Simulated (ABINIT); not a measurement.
The system is LuAs.

```xyz
2
Lattice="0.0000 2.8382 2.8382 2.8382 0.0000 2.8382 2.8382 2.8382 0.0000" Properties=species:S:1:pos:R:3 pbc="T T T"
Lu    2.8382    2.8382    2.8382
As    0.0000    0.0000    0.0000
```

The cell is a database's computed one.

- Program: ABINIT 10.8.3 (patched build)
- Task: relaxation of cell and atoms
- Functional: LDA
- Potentials or basis: JTH PAW LDA v2.0
- Cutoff: 626 eV
- k mesh: 6 × 6 × 6
- Occupations: fermi-dirac, width 0.05 eV
- Spin: no spin polarisation

At the start: pressure -5.3 GPa; volume 22.86 Å³/atom.

Problem. How do energy, volume and symmetry change on relaxing?

Solution. Over 5 steps the energy falls by 25.5 meV/atom and the volume is 21.38 Å³/atom (-6.5 %); space group Fm-3m (No. 225, to 0.05 Å).

The path:
```tsv
step	energy change (eV)	largest force (eV/Å)	pressure (GPa)	volume (Å³)
1	0.0000	0.0000	-5.27	45.73
2	-0.0215	0.0000	-4.11	44.99
3	-0.0508	0.0000	0.29	42.63
4	-0.0509	0.0000	-0.03	42.78
5	-0.0509	0.0000	0.00	42.77
```

Final structure:
```xyz
2
Lattice="0.0000 2.7756 2.7756 2.7756 0.0000 2.7756 2.7756 2.7756 0.0000" Properties=species:S:1:pos:R:3 pbc="T T T"
Lu    2.7756    2.7756    2.7756
As    0.0000    0.0000    0.0000
```

The LDA cell relaxation behind this (2 atoms in its input) needed 4.5 min on one thread of Arm Neoverse V1. Command: `abinit run.abi > log 2>&1`. The host was shared, so the time is rough.
